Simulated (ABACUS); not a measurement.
# AlP (F-43m) in ABACUS: further runs

One crystal, AlP, is run at these levels: PBE; tasks: single point.

Everything below comes from runs of ABACUS 3.10.1. Logs are shortened: lines on timing, memory, paths and dates and some standing lists are left out, and cuts for length are marked.

**The experiment to reproduce.**

A printed reference work, data compilation reports, for a bulk crystal of AlP at 4.2 K: band gap 2.505 eV (indirect).

The runs below are set against these values where they give the same quantity.

**1. The crystal as given**

The structure is cubic, space group F-43m (No. 216). The conventional cell has a = 5.451 Å, b = 5.451 Å, c = 5.451 Å, α = 90.00°, β = 90.00°, γ = 90.00°. P (site symmetry -43m) has 4 Al at 2.36 Å as nearest neighbours. Al (site symmetry -43m) has 4 P at 2.36 Å as nearest neighbours.

**2. Single point, PBE**

INPUT reads:

```
INPUT_PARAMETERS
suffix              AlP
calculation         scf
basis_type          lcao
pseudo_dir          ./
orbital_dir         ./
symmetry            1
dft_functional      pbe
ecutwfc             100
pseudo_rcut         10
nspin               1
nbands              8
ks_solver           genelpa
smearing_method     fd
smearing_sigma      0.00367493
scf_thr             1e-07
scf_nmax            100
mixing_type         broyden
mixing_beta         0.7
cal_force           1
cal_stress          1
out_mul             1
out_chg             1
out_pot             2
out_elf             1
```

STRU reads:

```
ATOMIC_SPECIES
P 30.9738 P.upf
Al 26.9815 Al.upf

NUMERICAL_ORBITAL
P_confined-atom_7au_2s2p1d.orb
Al_confined-atom_8au_2s2p1d.orb

LATTICE_CONSTANT
1.8897261246

LATTICE_VECTORS
0.0000000000 2.7255000000 2.7255000000
2.7255000000 0.0000000000 2.7255000000
2.7255000000 2.7255000000 0.0000000000

ATOMIC_POSITIONS
Direct

P
0.0
1
0.7500000000 0.7500000000 0.7500000000 1 1 1

Al
0.0
1
0.0000000000 0.0000000000 0.0000000000 1 1 1
```

KPT reads:

```
K_POINTS
0
Gamma
8 8 8 0 0 0
```

Potentials or basis: PseudoDojo NC SR 0.4.1 PBE standard, DZP LCAO (the cutoffs set its grid).

Command:

```
> OMP_NUM_THREADS=1 mpirun -np 4 abacus > log
```

running log:

```text
ABACUS v3.10.1

               Atomic-orbital Based Ab-initio Computation at UStc

 ------------------------------------------------------------------------------------

 READING GENERAL INFORMATION
                           global_out_dir = OUT.AlP/
                           global_in_card = INPUT
                               pseudo_dir = ./
                              orbital_dir = ./
                                    DSIZE = 4
                                    GSIZE = 1

 READING UNITCELL INFORMATION
                                    ntype = 2
                  lattice constant (Bohr) = 1.88973
              lattice constant (Angstrom) = 1

 READING ATOM TYPE 1
                               atom label = P
                      L=0, number of zeta = 2
                      L=1, number of zeta = 2
                      L=2, number of zeta = 1
             number of atom for this type = 1

 READING ATOM TYPE 2
                               atom label = Al
                      L=0, number of zeta = 2
                      L=1, number of zeta = 2
                      L=2, number of zeta = 1
             number of atom for this type = 1

                        TOTAL ATOM NUMBER = 2
DIRECT COORDINATES
    atom                   x                   y                   z     mag                  vx                  vy                  vz
taud_P1            0.7500000000        0.7500000000        0.7500000000  0.0000        0.0000000000        0.0000000000        0.0000000000
taud_Al1            0.0000000000        0.0000000000        0.0000000000  0.0000        0.0000000000        0.0000000000        0.0000000000

                          Volume (Bohr^3) = 273.253
                             Volume (A^3) = 40.4919

 Lattice vectors: (Cartesian coordinate: in unit of a_0)
                   +0             +2.7255             +2.7255
              +2.7255                  +0             +2.7255
              +2.7255             +2.7255                  +0
 Reciprocal vectors: (Cartesian coordinate: in unit of 2 pi/a_0)
            -0.183453           +0.183453           +0.183453
            +0.183453           -0.183453           +0.183453
            +0.183453           +0.183453           -0.183453
 The esolver type has been set to : ksdft_lcao

                PAO radial cut off (Bohr) = 10

 Read in pseudopotential file is P.upf
                     pseudopotential type = NC
          exchange-correlation functional = PBE
                 nonlocal core correction = 1
                        valence electrons = 5
                                     lmax = 2
                           number of zeta = 2
                     number of projectors = 6
                           L of projector = 0
[... 5 lines left out ...]
                PAO radial cut off (Bohr) = 10

 Read in pseudopotential file is Al.upf
                     pseudopotential type = NC
          exchange-correlation functional = PBE
                 nonlocal core correction = 1
                        valence electrons = 3
                                     lmax = 2
                           number of zeta = 2
                     number of projectors = 6
                           L of projector = 0
                           L of projector = 0
                           L of projector = 1
                           L of projector = 1
                           L of projector = 2
                           L of projector = 2
     initial pseudo atomic orbital number = 8

 SETUP THE ELECTRONS NUMBER
             electron number of element P = 5
       total electron number of element P = 5
            electron number of element Al = 3
      total electron number of element Al = 3
            AUTOSET number of electrons:  = 8
                           occupied bands = 4
                                   NLOCAL = 26
                                   NBANDS = 8
                                   NBANDS = 8
                                   NLOCAL = 26

 SETUP THE PLANE WAVE BASIS
 energy cutoff for charge/potential (unit:Ry) = 400
            fft grid for charge/potential = [ 48, 48, 48 ]
                        fft grid division = [ 4, 4, 4 ]
        big fft grid for charge/potential = [ 12, 12, 12 ]
                                     nbxx = 432
                                     nrxx = 27648

 SETUP PLANE WAVES FOR CHARGE/POTENTIAL
                    number of plane waves = 36853
                         number of sticks = 1483

 PARALLEL PW FOR CHARGE/POTENTIAL
     PROC   COLUMNS(POT)             PW
        1            371           9214
        2            370           9213
[... 63 lines left out ...]
                                   nkstot = 512
                       right hand lattice = 1
(for reciprocal lattice: )
                             BRAVAIS TYPE = 2
                     BRAVAIS LATTICE NAME = 02. Cubic I (body-centered)
                                    ibrav = 2
                       right hand lattice = 1
(for k-lattice: )
                             BRAVAIS TYPE = 2
                     BRAVAIS LATTICE NAME = 02. Cubic I (body-centered)
                                    ibrav = 2
                       right hand lattice = 1
                        ROTATION MATRICES = 48
                               nkstot_ibz = 29
K-POINTS REDUCTION ACCORDING TO SYMMETRY
     IBZ    DIRECT_X    DIRECT_Y    DIRECT_Z  WEIGHT  ibz2bz
       1  0.00000000  0.00000000  0.00000000  0.0020       0
       2  0.12500000  0.12500000  0.12500000  0.0156       1
       3  0.25000000  0.25000000  0.25000000  0.0156       2
       4  0.37500000  0.37500000  0.37500000  0.0156       3
       5  0.50000000  0.50000000  0.50000000  0.0078       4
       6  0.12500000  0.12500000  0.00000000  0.0117       9
[... 21 lines left out ...]
      28 -0.12500000  0.50000000  0.37500000  0.0234     101
      29  0.50000000  0.25000000 -0.25000000  0.0117     166

                               nkstot now = 29
[... K-POINTS DIRECT COORDINATES: 29 rows ...]

           k-point number in this process = 29
       minimum distributed K point number = 29
[... stars of the k points ...]

[... K-POINTS CARTESIAN COORDINATES: 29 rows ...]

[... K-POINTS DIRECT COORDINATES: 29 rows ...]

 SETUP PLANE WAVES FOR WAVE FUNCTIONS
     energy cutoff for wavefunc (unit:Ry) = 100
              fft grid for wave functions = [ 48, 48, 48 ]
                    number of plane waves = 5961
                         number of sticks = 433

 PARALLEL PW FOR WAVE FUNCTIONS
     PROC   COLUMNS(POT)             PW
        1            109           1492
        2            108           1489
        3            108           1489
        4            108           1491
 --------------- sum -------------------
        4            433           5961

 SET NONLOCAL PSEUDOPOTENTIAL PROJECTORS
 SET NONLOCAL PSEUDOPOTENTIAL PROJECTORS
 max number of nonlocal projetors among all species is 6

 -------------------------------------------
 SELF-CONSISTENT
 -------------------------------------------

 SETUP SEARCHING RADIUS FOR PROGRAM TO SEARCH ADJACENT ATOMS
                  longest orb rcut (Bohr) = 8
   longest nonlocal projector rcut (Bohr) = 1.78
                     search radius (Bohr) = 19.6
              searching radius is (Bohr)) = 19.6
         searching radius unit is (Bohr)) = 1.89
                         PeriodicBoundary = 1
                        Radius(unit:lat0) = 10.4
                                   glayer = [ 5, 5, 5 ]
                             glayer_minus = [ 4, 4, 4 ]

Find the coordinate range of the input atom(unit:lat0).
                                  min_tau = [ -21.8, -21.8, -21.8 ]
                                  max_tau = [ 25.9, 25.9, 25.9 ]
                                BoxNumber = [ 9, 9, 9 ]

 SETUP EXTENDED REAL SPACE GRID FOR GRID INTEGRATION
                          real space grid = [ 48, 48, 48 ]
                 big cell numbers in grid = [ 12, 12, 12 ]
             meshcell numbers in big cell = [ 4, 4, 4 ]
                        extended fft grid = [ 17, 17, 17 ]
                dimension of extened grid = [ 47, 47, 47 ]
                            UnitCellTotal = 125
              Atom number in sub-FFT-grid = 2
    Local orbitals number in sub-FFT-grid = 26
                                ParaV.nnr = 12427
                                 init_chg = atomic

 LCAO ALGORITHM --------------- ION=   1  ELEC=   1--------------------------------

 Density error is 0.167848617304
----------------------------------------------------------
     Energy           Rydberg                 eV
----------------------------------------------------------
 E_KohnSham     -18.5483424022       -252.3631451249
 E_Harris       -18.1087710466       -246.3824700109
 E_Fermi        0.4015659621         5.4635852075
----------------------------------------------------------
[... 80 lines left out ...]
 Density error is 7.28054830978e-08
----------------------------------------------------------
     Energy           Rydberg                 eV
----------------------------------------------------------
 E_KohnSham     -18.5630976404       -252.5639004403
 E_KS(sigma->0) -18.5630976403       -252.5639004385
 E_Harris       -18.5630973958       -252.5638971119
 E_band         0.3637681161         4.9493191293
 E_one_elec     3.3855951369         46.0633849835
 E_Hartree      1.8191559332         24.7508862415
 E_xc           -6.2991381909        -85.7041718854
 E_Ewald        -17.4687105194       -237.6739997763
 E_entropy(-TS) -0.0000000003        -0.0000000035
 E_descf        0.0000000000         0.0000000000
 E_exx          0.0000000000         0.0000000000
 E_Fermi        0.4328389427         5.8890759368
----------------------------------------------------------

 charge density convergence is achieved
 final etot is -252.56390044 eV
 EFERMI = 5.8890759368 eV
The vacuum level is 6.5162840217 eV

 STATE ENERGY(eV) AND OCCUPATIONS    NSPIN == 1
 1/29 kpoint (Cartesian) = 0.0000 0.0000 0.0000 (1158 pws)
       1       -6.40981     0.00390625
       2        5.08847     0.00390625
       3        5.08847     0.00390625
       4        5.08847     0.00390625
       5        8.74371    6.26243e-28
       6        9.64186    9.89699e-36
       7        9.64186    9.89699e-36
       8        9.64186    9.89699e-36
[... 41 lines left out ...]
 6/29 kpoint (Cartesian) = 0.0000 0.0000 0.045863 (1158 pws)
       1       -6.18849      0.0234375
       2        3.97862      0.0234375
       3        4.61256      0.0234375
       4        4.61256      0.0234375
       5        9.04753    8.62768e-30
       6        9.83429    1.26539e-36
       7        10.4501    5.66702e-42
       8        10.4501    5.66702e-42

[... levels at 23 further k points ...]

 correction force for each atom along direction 1 is 0.0122518
 correction force for each atom along direction 2 is 0.00745363
 correction force for each atom along direction 3 is 0.0110159
------------------------------------------------------------------------------------------
 TOTAL-FORCE (eV/Angstrom)
------------------------------------------------------------------------------------------
                        P1         0.0000000000         0.0000000000         0.0000000000
                       Al1         0.0000000000         0.0000000000         0.0000000000
------------------------------------------------------------------------------------------

----------------------------------------------------------------
 TOTAL-STRESS (KBAR)
----------------------------------------------------------------
        37.8236461890        -0.0000000000         0.0000000000
         0.0000000000        37.8236461890        -0.0000000000
         0.0000000000        -0.0000000000        37.8236461890
----------------------------------------------------------------
 TOTAL-PRESSURE: 37.823646 KBAR

 --------------------------------------------
 !FINAL_ETOT_IS -252.5639004402769103 eV
 --------------------------------------------
```

Wall time 4.7 s (4 MPI ranks of AMD EPYC 7B13 (Zen 3), shared host); peak memory 0.44 GiB.

Results:

```
Free energy            : -252.5639 eV
Pressure               : 3.8 GPa
Band gap on the k mesh : 1.58 eV, indirect (least direct gap 3.64 eV)
Mulliken charges       : P +0.18; Al -0.18 e
```

Caveat: the atomic orbitals were generated for these runs and aren't a published set; Mulliken charges move with the basis; the basis of atomic orbitals isn't converged, which shifts pressures, moduli and gaps.

**3. Single point, PBE (atoms moved at random, drawn with an rms of 0.05 Å)**

Changes to INPUT since step 2:

```diff
@@ -22,4 +22 @@
 out_mul             1
-out_chg             1
-out_pot             2
-out_elf             1
```

Changes to STRU since step 2:

```diff
@@ -22,3 +22,3 @@
 1
-0.7500000000 0.7500000000 0.7500000000 1 1 1
+0.7675500000 0.7486220000 0.7309210000 1 1 1
 
@@ -27,2 +27,2 @@
 1
-0.0000000000 0.0000000000 0.0000000000 1 1 1
+0.0038790000 -0.0087620000 -0.0015100000 1 1 1
```

KPT is that of step 2.

Potentials or basis: PseudoDojo NC SR 0.4.1 PBE standard, DZP LCAO (the cutoffs set its grid).

Command:

```
> OMP_NUM_THREADS=1 mpirun -np 4 abacus > log
```

running log:

```text
ABACUS v3.10.1

               Atomic-orbital Based Ab-initio Computation at UStc

 ------------------------------------------------------------------------------------

 READING GENERAL INFORMATION
                           global_out_dir = OUT.AlP/
                           global_in_card = INPUT
                               pseudo_dir = ./
                              orbital_dir = ./
                                    DSIZE = 4
                                    GSIZE = 1

 READING UNITCELL INFORMATION
                                    ntype = 2
                  lattice constant (Bohr) = 1.88973
              lattice constant (Angstrom) = 1

 READING ATOM TYPE 1
[... 416 lines left out ...]
       2        3.90952     0.00781250
       3        4.76930     0.00781250
       4        5.05210     0.00781250
       5        8.96623    3.81978e-29
       6        9.85682    7.02192e-37
       7        10.0086    3.37396e-38
       8        10.3715    2.37533e-41

[... levels at 254 further k points ...]

 correction force for each atom along direction 1 is -8.20963e-08
 correction force for each atom along direction 2 is -8.00883e-08
 correction force for each atom along direction 3 is -4.35354e-08
------------------------------------------------------------------------------------------
 TOTAL-FORCE (eV/Angstrom)
------------------------------------------------------------------------------------------
                        P1         0.3354383361         0.1757327186        -0.6557342060
                       Al1        -0.3354383361        -0.1757327186         0.6557342060
------------------------------------------------------------------------------------------

----------------------------------------------------------------
 TOTAL-STRESS (KBAR)
----------------------------------------------------------------
        39.8034761917        23.2271820856        -5.7432481295
        23.2271820856        40.2036075960       -11.6993676601
        -5.7432481295       -11.6993676601        38.2860278290
----------------------------------------------------------------
 TOTAL-PRESSURE: 39.431037 KBAR

 --------------------------------------------
 !FINAL_ETOT_IS -252.5397943320505760 eV
 --------------------------------------------
```

mulliken.txt:

```text
 0
CALCULATE THE MULLIkEN ANALYSIS FOR EACH ATOM
 Total charge:	8
Decomposed Mulliken populations
[... 38 lines left out ...]
px                                     1             -0.0372
py                                     1             -0.0372
SUM OVER M                                           -0.1118
SUM OVER M+Zeta                                       1.3815

dz^2                                   0              0.0772
dxz                                    0              0.1298
dyz                                    0              0.1298
dx^2-y^2                               0              0.0775
dxy                                    0              0.1298
SUM OVER M                                            0.5442
SUM OVER M+Zeta                                       0.5442

SUM OVER M+Zeta+L                                     3.1797

Total Charge on atom:                 Al              3.1797
```

Wall time 7 s (4 MPI ranks of AMD EPYC 7B13 (Zen 3), shared host); peak memory 0.48 GiB.

What came out:

* Free energy: -252.5398 eV
* Pressure: 3.9 GPa
* Largest force: 0.757 eV/Å
* Band gap on the k mesh: 1.40 eV, indirect (least direct gap 3.48 eV)
* Mulliken charges: P +0.18; Al -0.18 e

Forces in eV/Å, atoms in the order of the input:
```
P    0.335  0.176 -0.656
Al  -0.335 -0.176  0.656
```

Caveat: the atomic orbitals were generated for these runs and aren't a published set; Mulliken charges move with the basis; the basis of atomic orbitals isn't converged, which shifts pressures, moduli and gaps.

**4. Single point, PBE**

Changes to INPUT since step 3:

```diff
@@ -22 +22,4 @@
 out_mul             1
+out_chg             1
+out_pot             2
+out_elf             1
```

STRU reads:

```
ATOMIC_SPECIES
P 30.9738 P.upf
Al 26.9815 Al.upf

NUMERICAL_ORBITAL
P_confined-atom_7au_1s1p.orb
Al_confined-atom_8au_1s1p.orb

LATTICE_CONSTANT
1.8897261246

LATTICE_VECTORS
0.0000000000 2.7255000000 2.7255000000
2.7255000000 0.0000000000 2.7255000000
2.7255000000 2.7255000000 0.0000000000

ATOMIC_POSITIONS
Direct

P
0.0
1
0.7500000000 0.7500000000 0.7500000000 1 1 1

Al
0.0
1
0.0000000000 0.0000000000 0.0000000000 1 1 1
```

KPT is that of step 3.

Potentials or basis: PseudoDojo NC SR 0.4.1 PBE standard, SZ LCAO (the cutoffs set its grid).

Command:

```
> OMP_NUM_THREADS=1 mpirun -np 4 abacus > log
```

Wall time 2.1 s (4 MPI ranks of AMD EPYC 7B13 (Zen 3), shared host); peak memory 0.4 GiB.

These settings aren't checked as converged: the numbers below hold their error.

What came out:

- Free energy: -251.2856 eV
- Pressure: 9.3 GPa
- Band gap on the k mesh: 3.66 eV, direct
- Mulliken charges: P -0.54; Al +0.54 e

Caveat: the atomic orbitals were generated for these runs and aren't a published set; Mulliken charges move with the basis; the basis of atomic orbitals isn't converged, which shifts pressures, moduli and gaps.

**5. How close it comes**

Step 2. A measured gap of AlP is 2.505 eV (indirect; 4.2 K; a printed reference work, data compilation); the calculated 1.58 eV misses it by -0.93 eV. The value is that of PBE in an atomic basis (PseudoDojo NC SR 0.4.1 PBE standard, DZP LCAO (the cutoffs set its grid)), whose error adds to the functional's, on a finite k mesh, which can miss the band edges, without temperature or zero-point motion. Semilocal functionals fall short of measured gaps as a rule.
